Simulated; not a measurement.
# Several inputs for La₂MoO₅

Cell: a computed structure from the Materials Project (it need not be an observed phase).

Space group I4/m (No. 87); a = 9.0260, c = 6.0980 Å.

| site | Wyckoff | site symmetry | x | y | z |
| --- | --- | --- | --- | --- | --- |
| La | 8h | m.. | 0.1784 | 0.6079 | 0.0000 |
| Mo | 4e | 4.. | 0.0000 | 0.0000 | 0.7956 |
| O7 | 4d | -4.. | 0.0000 | 0.5000 | 0.7500 |
| O9 | 16i | 1 | 0.0950 | 0.8105 | 0.7346 |

One atom of each set is listed; the run and its k-mesh use a cell of 16 atoms with edges of 7.07, 7.07, 7.07 Å.

Reference run. Method: Kohn–Sham DFT, PBE, plane waves and PAW, scalar-relativistic, collinear spin, 420 eV cutoff, Γ-centred 4×4×4 k-points, Fermi–Dirac smearing 0.02 eV. Start moments as typed (μB): 2 on each Mo, none on the rest.

It gives V_zz (10²¹ V/m²) Mo 19.63 (η 0.00), La 7.33 (η 0.33), O9 2.52 (η 0.08), among others. Each of these runs changes the input as listed (caps on SCF iterations aside):

A. kpoints.mp_grid.grid: [4, 4, 4] → [5, 5, 5]
B. scf.occupations.width: 0.02 → not typed; scf.occupations.method: fermi_dirac → tetrahedron_uncorrected

(1) How does each run end, and how far do the gradients move?

## Answers

(1) 

```json
{"run": "A", "Mo V_zz (η)": "19.66 (0.00)", "La V_zz (η)": "7.33 (0.33)", "O9 V_zz (η)": "2.52 (0.08)", "largest change of a gradient tensor, all atoms": "0.03", "note": "converged"}
{"run": "B", "Mo V_zz (η)": "19.63 (0.00)", "La V_zz (η)": "7.33 (0.33)", "O9 V_zz (η)": "2.52 (0.08)", "largest change of a gradient tensor, all atoms": "0.00", "note": "converged"}
```

Run A moves them most, on Mo (V_zz from 19.63 to 19.66).

On the reference run: The largest force is 0.5 eV/Å, so the atoms aren't at the calculated equilibrium and relaxing them would move these values. Without spin–orbit coupling (the program notes it for La and Mo) the gradients can shift by some per cent, and by up to a factor of two, as the program warns. The magnetic order is the one that the run reached from its start moments, not necessarily the measured one.

Time and hardware: 3 timed runs behind this (inputs of 16 atoms) needed 53 to 77 s of wall time each, on one thread of Intel Xeon 6975P-C (Granite Rapids). Launch command: `dft run input.yaml --threads 1 --pin off --max-ram 3072MiB --backend cpu --events-out ev --progress --plain --runs-dir out`. The hosts were shared, and the program was a development build.
